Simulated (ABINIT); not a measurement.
Input of an ABINIT 10.8.3 (patched build) run:

The input run.abi:

```
# Datasets
ndtset 2

# Pseudopotentials
pp_dirpath "./"
pseudos "Hg.upf, S.upf"

# Structure
acell 3*1.0
rprim
     0.0000000000     5.4905270487     5.4905270487
     5.4905270487     0.0000000000     5.4905270487
     5.4905270487     5.4905270487     0.0000000000
ntypat 2
znucl 80 16
natom 2
typat 1 2
chkprim 0
chksymtnons 0
tolsym 1.0e-6
xred
            0.0            0.0            0.0
            3/4            3/4            3/4

# Plane-wave basis
ecut 816.341587 eV
ecutsm 0.5

# k points
ngkpt 4 4 4
nshiftk 4
shiftk
     0.5000000000     0.5000000000     0.5000000000
     0.5000000000     0.0000000000     0.0000000000
     0.0000000000     0.5000000000     0.0000000000
     0.0000000000     0.0000000000     0.5000000000

# Exchange and correlation
ixc 7

# Bands and occupations
nband 21
occopt 3
tsmear 0.05 eV

# SCF cycle
nstep 80

# Output
prteig 0
prtebands 0
prtwf 0
prtden 0
prtpot 0

# Dataset 1: ground state
kptopt1 1
tolvrs1 1.0e-15
prtwf1 1
tolwfr1 1.0e-14
nbdbuf1 4
nline1 6

# Dataset 2: response at q = 0 to atomic displacements
rfphon2 1
rfatpol2 1 2
rfdir2 1 1 1
getwfk2 1
kptopt2 2
nqpt2 1
qpt2 0.0 0.0 0.0
tolvrs2 1.0e-10
```

mrgddb.in

```
merged_DDB
HgS
2
runo_DS1_DDB
runo_DS2_DDB
```

Contents of anaddb.abi:

```
ddb_filepath "merged_DDB"
output_file "anaddb.abo"
outdata_prefix "ana"
asr 1
chneut 0
dipdip 0
dieflag 0
enunit 0
eivec 1
nph1l 1
qph1l 0.0 0.0 0.0 1.0
```

Potentials or basis: PseudoDojo NC SR LDA v0.4.1 standard.

The run is started by

```sh
$ abinit run.abi > log 2>&1
$ mrgddb < mrgddb.in > mrgddb.log 2>&1
$ anaddb anaddb.abi > anaddb.log 2>&1
```

**Question.** What does it give for the highest phonon frequency at Γ, LO-TO splitting left out?

**Answer.** 181 cm⁻¹.

**Question.** Estimate the pressure.

**Answer.** 0.0 GPa.

Phonon frequencies in cm⁻¹ (negative: imaginary):
```
              q point        frequencies
(0.000, 0.000, 0.000)  0 0 0 181 181 181
```

Caveat: the mesh is coarse for a metal's response. Spin-orbit coupling is left out, which matters for the levels of Hg.

Time and hardware: the LDA phonon run behind this took 4.6 min of wall time on one thread of Arm Neoverse V2. The host was shared with other jobs.
